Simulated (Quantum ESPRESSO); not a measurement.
Crystal: Sb2Ru.

```
Sb Ru
1.0
     5.95140    0.00000    0.00000
     0.00000    6.67430    0.00000
     0.00000    0.00000    3.17900
Sb Ru
4 2
Direct
  0.31880 0.85900 0.50000
  0.68120 0.14100 0.50000
  0.81880 0.64100 0.00000
  0.18120 0.35900 0.00000
  0.50000 0.50000 0.50000
  0.00000 0.00000 0.00000
```

Base run:

```yaml
Program: Quantum ESPRESSO 7.5
Functional: PBEsol
Potentials_or_basis: GBRV 1.5 PBEsol
Cutoff: 612 eV
Density_cutoff: 4898 eV
k_mesh: 5 × 4 × 8
Occupations: fermi-dirac, width 0.05 eV
Spin: no spin polarisation
```

Its results: band gap on the k mesh 0.14 eV, indirect (least direct gap 0.49 eV); pressure -0.3 GPa; largest force 0.168 eV/Å.

Q: The run is repeated on the same cell with these changes: functional from PBEsol to LDA; potentials or basis from GBRV 1.5 PBEsol to GBRV 1.5 LDA. What comes out?

A: Band gap on the k mesh 0.15 eV, indirect (least direct gap 0.49 eV); pressure -2.8 GPa; largest force 0.182 eV/Å.

Caveats: spin-orbit coupling is left out, which moves the levels of the heavy elements; an odd mesh through Γ misses points on the zone boundary, where band edges often lie (some runs); the mesh misses the band edges, which the band path finds closer together (some runs).

Wall times with 6 atoms in the input: PBEsol single point, 80 s; LDA band structure, 2.5 min. They ran on 2 MPI ranks of Intel Xeon 6975P-C (Granite Rapids). This isn't a like-for-like benchmark. The hosts were shared with other jobs, which can slow a run.
